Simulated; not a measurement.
# CuO (P-1): further runs, part 2 of 2

The steps go on from the part before.

### Step 3. Relaxation of cell and atoms, PBE

input.yaml

```yaml
crystal:
  lattice:
    - [2.8795009639, 0.0, 0.0]
    - [0.039072758, 2.8792794796, 0.0]
    - [0.0174953863, 0.0172449008, 5.1763391994]
  atoms:
    - { symbol: Cu, position: [0.0, 0.5, 0.0] }
    - { symbol: Cu, position: [0.5, 0.0, 0.5] }
    - { symbol: O, position: [0.99842397, 0.00167178, 0.7498871] }
    - { symbol: O, position: [0.00157603, 0.99832822, 0.2501129] }
hamiltonian:
  xc: pbe
  pseudopotentials: { kind: paw }
kpoints:
  mp_grid: { grid: [9, 9, 5] }
scf:
  occupations: { method: fermi_dirac, width: 0.05 }
output:
  forces: true
  stress: true
  eigenvalues: true
  write_density: true
  write_potential: true
  elf: true
  volumetric_format: npy
relax:
  f_tol: 0.01
  max_steps: 40
  cell: { stress_tol: 0.05 }
```

Potentials or basis: built-in PAW.

The run is started by

```sh
> dft run input.yaml --threads 2 --pin off --max-ram 5632MiB --backend cpu --events-out ev --progress --plain --runs-dir out
```

It took 16 s on 2 threads of AMD EPYC 9R45 (Zen 5), shared host; peak memory 0.57 GiB.

It converged, with:

```yaml
Free_energy: -14382.5730 eV
Relaxed_volume: 11.20 Å³/atom
Relaxed_cell: a = 2.950 Å, b = 2.950 Å, c = 5.149 Å, α = 89.96°, β = 89.96°, γ = 89.85°
Space_group_after_relaxing_to_0.05_Å: P4_2/mmc (No. 131)
Energy_gained_by_relaxing: 9.6 meV/atom
Ionic_steps: 8
Pressure_after_relaxing: 0.0 GPa
Band_gap_on_the_k_mesh: none (metal or under the smearing width)
```

The path:
| step | energy change (eV) | largest force (eV/Å) | volume (Å³) |
| --- | --- | --- | --- |
| 1 | 0.0000 | 0.0116 | 42.92 |
| 2 | -0.0246 | 0.0084 | 43.84 |
| 3 | -0.0291 | 0.0045 | 44.63 |
| 4 | -0.0289 | 0.0031 | 44.68 |
| 5 | -0.0381 | 0.0032 | 44.68 |
| 6 | -0.0379 | 0.0004 | 44.79 |
| 7 | -0.0378 | 0.0001 | 44.80 |
| 8 | -0.0384 | 0.0001 | 44.80 |

Final structure:
```
Cu O
1.0
     2.94972   -0.01622   -0.00408
     0.02381    2.94964   -0.00406
     0.01050    0.01037    5.14878
Cu O
2 2
Direct
  0.00000 0.50000 0.00000
  0.50000 0.00000 0.50000
  0.99977 0.00023 0.75000
  0.00023 0.99977 0.25000
```

Levels at points of the mesh, in eV from the Fermi level:
```csv
k point,band 23,band 24,band 25,band 26,band 27,band 28
"(0.00, 0.00, 0.00)",-2.24,-1.86,0.69,0.69,1.37,6.05
```

Caveat: the plane-wave basis is chosen anew once the cell has moved, so the energies of steps on either side of that aren't comparable; the pressure holds a Pulay correction of +0.6 GPa for the finite cutoff; the run has no spin polarisation; semilocal functionals often make such compounds metallic where correlation or magnetic order opens a gap, which also shifts bond lengths.

### Step 4. Relaxation of cell and atoms, PBEsol

input.yaml, as its differences from that of step 3:

```diff
@@ -11,3 +11,3 @@
 hamiltonian:
-  xc: pbe
+  xc: pbesol
   pseudopotentials: { kind: paw }
@@ -21,6 +21,2 @@
   eigenvalues: true
-  write_density: true
-  write_potential: true
-  elf: true
-  volumetric_format: npy
 relax:
```

The run is started by

```sh
> dft run input.yaml --threads 2 --pin off --max-ram 5632MiB --backend cpu --events-out ev --progress --plain --runs-dir out
```

Wall time 16 s (2 threads of AMD EPYC 9R45 (Zen 5), shared host); peak memory 0.56 GiB.

The run converged. Its results:

```
Free energy                            : -14296.5626 eV
Relaxed volume                         : 10.67 Å³/atom
Relaxed cell                           : a = 2.895 Å, b = 2.895 Å, c = 5.090 Å, α = 89.95°, β = 89.96°, γ = 89.85°
Space group after relaxing (to 0.05 Å) : P4_2/mmc (No. 131)
Energy gained by relaxing              : 2.4 meV/atom
Ionic steps                            : 8
Pressure after relaxing                : 0.0 GPa
Band gap on the k mesh                 : none (metal or under the smearing width)
```

The path:
```tsv
step	energy change (eV)	largest force (eV/Å)	volume (Å³)
1	0.0000	0.0129	42.92
2	-0.0075	0.0092	42.82
3	-0.0106	0.0036	42.65
4	-0.0105	0.0025	42.66
5	-0.0105	0.0007	42.67
6	-0.0097	0.0007	42.67
7	-0.0097	0.0001	42.67
8	-0.0097	0.0001	42.67
```

Final structure:
```
Cu O
1.0
     2.89529   -0.01585   -0.00379
     0.02344    2.89522   -0.00375
     0.01069    0.01059    5.08955
Cu O
2 2
Direct
  0.00000 0.50000 0.00000
  0.50000 0.00000 0.50000
  0.99970 0.00030 0.75000
  0.00030 0.99970 0.25000
```

Levels at points of the mesh, in eV from the Fermi level:
```csv
k point,band 21,band 22,band 23,band 24,band 25,band 26,band 27,band 28,band 29,band 30
"(0.00, 0.00, 0.00)",-2.48,-2.46,-2.36,-1.97,0.72,0.73,1.44,5.98,7.40,13.23
```

Caveat: the plane-wave basis is chosen anew once the cell has moved, so the energies of steps on either side of that aren't comparable; the pressure holds a Pulay correction of +0.7 GPa for the finite cutoff; the run has no spin polarisation; semilocal functionals often make such compounds metallic where correlation or magnetic order opens a gap, which also shifts bond lengths; the PAW data sets come from PBE, with cores solved anew for the run's functional, which leaves a small shift of forces and pressure. With open d or f shells a metallic result of PBEsol can be an artefact of self-interaction; +U or a hybrid may open a gap.

### Step 5. Relaxation of cell and atoms, RPBE

input.yaml, as its differences from that of step 4:

```diff
@@ -11,3 +11,3 @@
 hamiltonian:
-  xc: pbesol
+  xc: rpbe
   pseudopotentials: { kind: paw }
```

The run is started by

```sh
> dft run input.yaml --threads 2 --pin off --max-ram 5632MiB --backend cpu --events-out ev --progress --plain --runs-dir out
```

Run time: 18 s. Hardware: 2 threads of AMD EPYC 9R45 (Zen 5), shared host; peak memory 0.57 GiB.

The run converged. Its results:

```yaml
Free_energy: -14396.4642 eV
Relaxed_volume: 11.61 Å³/atom
Relaxed_cell: a = 2.991 Å, b = 2.990 Å, c = 5.193 Å, α = 89.98°, β = 89.98°, γ = 89.87°
Space_group_after_relaxing_to_0.05_Å: P4_2/mmc (No. 131)
Energy_gained_by_relaxing: 29.2 meV/atom
Ionic_steps: 9
Pressure_after_relaxing: 0.0 GPa
Band_gap_on_the_k_mesh: none (metal or under the smearing width)
```

Step by step:
| step | energy change (eV) | largest force (eV/Å) | volume (Å³) |
| --- | --- | --- | --- |
| 1 | 0.0000 | 0.0110 | 42.92 |
| 2 | -0.0772 | 0.0078 | 44.54 |
| 3 | -0.0985 | 0.0044 | 46.04 |
| 4 | -0.0983 | 0.0018 | 46.19 |
| 5 | -0.0983 | 0.0015 | 46.19 |
| 6 | -0.1160 | 0.0015 | 46.19 |
| 7 | -0.1158 | 0.0009 | 46.41 |
| 8 | -0.1157 | 0.0002 | 46.44 |
| 9 | -0.1166 | 0.0002 | 46.44 |

Final structure:
```yaml
crystal:
  lattice:
    - [2.99048, -0.01698, -0.00452]
    - [0.02360, 2.99038, -0.00451]
    - [0.00995, 0.00982, 5.19249]
  atoms:
    - { symbol: Cu, position: [0.00000, 0.50000, 0.00000] }
    - { symbol: Cu, position: [0.50000, 0.00000, 0.50000] }
    - { symbol: O, position: [0.99988, 0.00012, 0.75000] }
    - { symbol: O, position: [0.00012, 0.99988, 0.25000] }
```

Levels at points of the mesh, in eV from the Fermi level:
| k point | band 21 | band 22 | band 23 | band 24 | band 25 | band 26 | band 27 | band 28 | band 29 | band 30 |
| --- | --- | --- | --- | --- | --- | --- | --- | --- | --- | --- |
| (0.00, 0.00, 0.00) | -2.24 | -2.23 | -2.14 | -1.77 | 0.67 | 0.67 | 1.33 | 6.09 | 7.16 | 13.04 |

Caveat: the plane-wave basis is chosen anew once the cell has moved, so the energies of steps on either side of that aren't comparable; the pressure holds a Pulay correction of +0.6 GPa for the finite cutoff; the run has no spin polarisation; semilocal functionals often make such compounds metallic where correlation or magnetic order opens a gap, which also shifts bond lengths; the PAW data sets come from PBE, with cores solved anew for the run's functional, which leaves a small shift of forces and pressure. With open d or f shells a metallic result of RPBE can be an artefact of self-interaction; +U or a hybrid may open a gap.

### Step 6. Relaxation of cell and atoms, revPBE

input.yaml, as its differences from that of step 5:

```diff
@@ -11,3 +11,3 @@
 hamiltonian:
-  xc: rpbe
+  xc: revpbe
   pseudopotentials: { kind: paw }
```

Potentials or basis: built-in PAW.

The run is started by

```sh
> dft run input.yaml --threads 2 --pin off --max-ram 5632MiB --backend cpu --events-out ev --progress --plain --runs-dir out
```

It took 19 s on 2 threads of AMD EPYC 9R45 (Zen 5), shared host; peak memory 0.57 GiB.

It converged, with:

* Free energy: -14392.4941 eV
* Relaxed volume: 11.49 Å³/atom
* Relaxed cell: a = 2.979 Å, b = 2.979 Å, c = 5.180 Å, α = 89.97°, β = 89.97°, γ = 89.87°
* Space group after relaxing (to 0.05 Å): P4_2/mmc (No. 131)
* Energy gained by relaxing: 22.6 meV/atom
* Ionic steps: 9
* Pressure after relaxing: 0.0 GPa
* Band gap on the k mesh: none (metal or under the smearing width)

Step by step:
```tsv
step	energy change (eV)	largest force (eV/Å)	volume (Å³)
1	0.0000	0.0111	42.92
2	-0.0596	0.0080	44.34
3	-0.0749	0.0044	45.65
4	-0.0747	0.0031	45.76
5	-0.0747	0.0024	45.77
6	-0.0899	0.0024	45.77
7	-0.0897	0.0005	45.95
8	-0.0896	0.0001	45.97
9	-0.0904	0.0001	45.97
```

Final structure:
```xyz
4
Lattice="2.9790 -0.0168 -0.0044 0.0236 2.9791 -0.0043 0.0102 0.0101 5.1799" Properties=species:S:1:pos:R:3 pbc="T T T"
Cu    0.0118    1.4895   -0.0022
Cu    1.4946   -0.0034    2.5878
O     2.9862   -0.0088    3.8806
O     0.0266    2.9811    1.2906
```

Levels at points of the mesh, in eV from the Fermi level:
```
           k point  band 23  band 24  band 25  band 26  band 27  band 28
(0.00, 0.00, 0.00)    -2.17    -1.79     0.67     0.68     1.34     6.08
```

Caveat: the plane-wave basis is chosen anew once the cell has moved, so the energies of steps on either side of that aren't comparable; the pressure holds a Pulay correction of +0.6 GPa for the finite cutoff; the run has no spin polarisation; semilocal functionals often make such compounds metallic where correlation or magnetic order opens a gap, which also shifts bond lengths; the PAW data sets come from PBE, with cores solved anew for the run's functional, which leaves a small shift of forces and pressure.

### Step 7. Summary

| level | gap on the mesh (eV) | pressure (GPa) | relaxed volume (Å³/atom) |
| --- | --- | --- | --- |
| LDA | none | 0.0 | 10.27 |
| PBE | none | 0.0 | 11.20 |
| PBEsol | none | 0.0 | 10.67 |
| RPBE | none | 0.0 | 11.61 |
| revPBE | none | 0.0 | 11.49 |

Alike in all rows: task relaxation of cell and atoms; potentials or basis built-in PAW; no spin polarisation; cell relaxed; k mesh 9 × 9 × 5; cutoff (eV) 420; smearing fermi-dirac 0.05 eV.

Caveats: the plane-wave basis is chosen anew once the cell has moved, so the energies of steps on either side of that aren't comparable; the run has no spin polarisation; semilocal functionals often make such compounds metallic where correlation or magnetic order opens a gap, which also shifts bond lengths; the PAW data sets come from PBE, with cores solved anew for the run's functional, which leaves a small shift of forces and pressure (some runs).

Total energies depend on the potentials used, so only differences within one code and one set of settings carry meaning.
